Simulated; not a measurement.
## Energy ranking of NaAg2 structures

Theory: DFT PBE, scalar-relativistic, plane waves, PAW. All cells share a 420 eV cutoff and Γ-centred k meshes spaced at most about 0.3 Å⁻¹ (about 0.25 or finer for metals, 2π included). No spin polarisation.

Formation energies are uncorrected and refer to the elements' standard structures at the same level.

All energies are static (0 K, no zero-point motion). The comparison covers the computed candidates alone.

Invented guesses and database cells were relaxed alike, and ends that match in structure were merged. ΔE counts from the first row. Coordination counts all near atoms (those within 1.25 times the shortest distance at each site; a plus sign parts nearer from farther groups). The ends were matched against large subsets of the Crystallography Open Database and the Materials Project, so a missing match doesn't prove that a structure is unreported.

```tsv
#	reached from	type and space group	atoms	Å³/atom	coordination	ΔE (meV/atom)	gap on mesh (eV)	in databases
1	a cell as deposited in COD	cubic Laves (C15), Fd-3m (No. 227)	6	21.5	Na 16, Ag 6+6	0	0.00	COD
2	random cell	P-3m1 (No. 164)	3	20.0	Na 8+6, Ag 8+6	99	0.00	no match
3	ZnPd2 type (P4/mmm)	P4/mmm (No. 123)	6	20.5	Na 12, Ag 12	121	0.00	no match
4	GdAg2 type (I4/mmm)	MoSi2 (C11b), I4/mmm (No. 139)	3	21.3	Na 10+4, Ag 4+5	132	0.00	no match
5	TiSe2 type (P-3m1)	P-3m1 (No. 164)	3	19.9	Na 12, Ag 12	148	0.00	no match
```

The lowest: Space group Fd-3m (No. 227), cubic, a = 8.022 Å. Na is surrounded by 12 Ag at 3.33 Å and 4 Na at 3.47 Å; around Ag lie 6 Ag at 2.84 Å and 6 Na at 3.33 Å. Its energy over the elements is −0.10 eV/atom. It is a structure that the Crystallography Open Database (COD) lists.

```xyz
6
Lattice="0.0000 4.0108 4.0108 4.0108 0.0000 4.0108 4.0108 4.0108 0.0000" Properties=species:S:1:pos:R:3 pbc="T T T"
Na    4.0108    4.0108    4.0108
Na    6.0161    6.0161    6.0161
Ag    1.0027    1.0027    1.0027
Ag    1.0027    3.0081    3.0081
Ag    3.0081    3.0081    1.0027
Ag    3.0081    1.0027    3.0081
```

The second: Space group P-3m1 (No. 164), trigonal, a = 4.905 Å, c = 2.883 Å. Around Na lie 2 Na at 2.88 Å, 6 Ag at 3.02 Å and 6 Ag at 3.37 Å; around Ag lie 5 Ag at 2.88–2.93 Å, 3 Na at 3.02 Å, 3 Na at 3.37 Å and 3 Ag at 3.54 Å. Counting all near atoms, the first has Na 16, Ag 6+6 and the second has Na 8+6, Ag 8+6. Cells relaxed within their symmetry can be saddle points. Some candidate types were left out of the draw beforehand, so a known form may be missing.
